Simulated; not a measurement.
## Point defect: Br on a F site in KF

Level of theory: DFT PBE, scalar-relativistic, plane waves, PAW. (420 eV cutoff, 2×2×2 k-mesh, shifted by half a step, Gaussian smearing of 0.01 eV, collinear spin in charge +1, -1 alone)

Host crystal, relaxed:

```
K F
1.0
     0.00000    2.71033    2.71033
     2.71033    0.00000    2.71033
     2.71033    2.71033    0.00000
K F
1 1
Direct
  0.00000 0.00000 0.00000
  0.50000 0.50000 0.50000
```

Supercell of 32 atoms, rows in host cell vectors: -3 1 1; 1 1 -3; 1 -3 1. Atoms relax at the host's cell, keeping the symmetry that the supercell leaves at the site. The cell is small, so energies carry finite-size errors of tenths of an eV. The host's Kohn–Sham gap is 5.96 eV. Atoms are taken from and returned to the elements' standard states. Charged cells are corrected for image charges with the computed static dielectric tensor (mean 6.5) and aligned with the host's potential at far atoms (alignment terms reach 0.32 eV; the program doubts the alignment in some charges, where it is up to 0.13 eV). No band-filling term is added, and the Fermi level counts from the host's valence band top.

Defect: Br on a F site set at (0.500, 0.500, 0.500) of the host cell. Before relaxation its nearest neighbours are 6 K at 2.71 Å.

```tsv
charge	E_f at the valence band top (eV)	over the neutral state (eV)	moment (μB)	largest move (Å)	atoms near the site
+1	3.03	0.00	1.00	0.27	6 K at 2.98 Å
0	3.03	0.00	0.00	0.24	6 K at 2.95 Å
-1	9.89	6.85	0.50	0.24	6 K at 2.95 Å
```

Among the charges computed the stable one is +1 at the valence band top, changing to 0 at 0.00 eV. In charge -1 the extra carrier would gain by moving to a band edge of the host, so it isn't bound in the gap. In charge +1, -1 the cell has partly filled bands: a level of the defect may be part filled, the carrier may sit in the host's bands, or levels may cross between the k points, so transitions that involve it are doubtful. Fractional moments come from partly filled bands of the small cell.

Time and hardware: 7 of the runs behind this needed 3.8 to 74 s of wall time each (median 11 s), on 1 to 4 threads of Arm Neoverse V1 (where recorded). For example: PBE single point, 7.1 s on 4 threads; PBE relaxation (3 runs), 27 to 74 s each on 4 threads. Launch command of the longest: `dft run input.yaml --threads 4 --pin off --max-ram 6144MiB --backend cpu --events-out ev --progress --plain --runs-dir out`. This isn't a like-for-like benchmark. Some machines were shared with other jobs. The program was a development build.
